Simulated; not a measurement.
MgAu:

```
CELL_PARAMETERS angstrom
3.25900 0.00000 0.00000
0.00000 3.25900 0.00000
0.00000 0.00000 3.25900
ATOMIC_POSITIONS crystal
Au 0.00000 0.00000 0.00000
Mg 0.50000 0.50000 0.50000
```

Base run:

```yaml
Program: an electronic-structure code
Functional: PBE
Potentials_or_basis: built-in PAW
Cutoff: "420 eV (not typed: the program's choice for these potentials)"
k_mesh: 8 × 8 × 8
Occupations: fermi-dirac, width 0.05 eV
Spin: spin-orbit coupling, no magnetisation
```

Its results: band gap on the k mesh none (metal or under the smearing width); pressure 3.3 GPa.

The run is repeated on the same cell with these changes: spin from spin-orbit coupling, no magnetisation to no spin polarisation; potential files from those of the base run to others of the same set. What comes out?

Band gap on the k mesh none (metal or under the smearing width); pressure 4.2 GPa.

Caveats: spin-orbit coupling is left out, which moves the levels of the heavy elements (some runs).

Wall-clock times with 2 atoms in the input: PBE band structure, 2.1 s; PBE band structure with spin-orbit coupling, 11 s. They ran on 2 threads of Intel Xeon at 2.7 GHz. The times give a sense of scale, and aren't a controlled comparison. The hosts were shared, and the program was a development build.
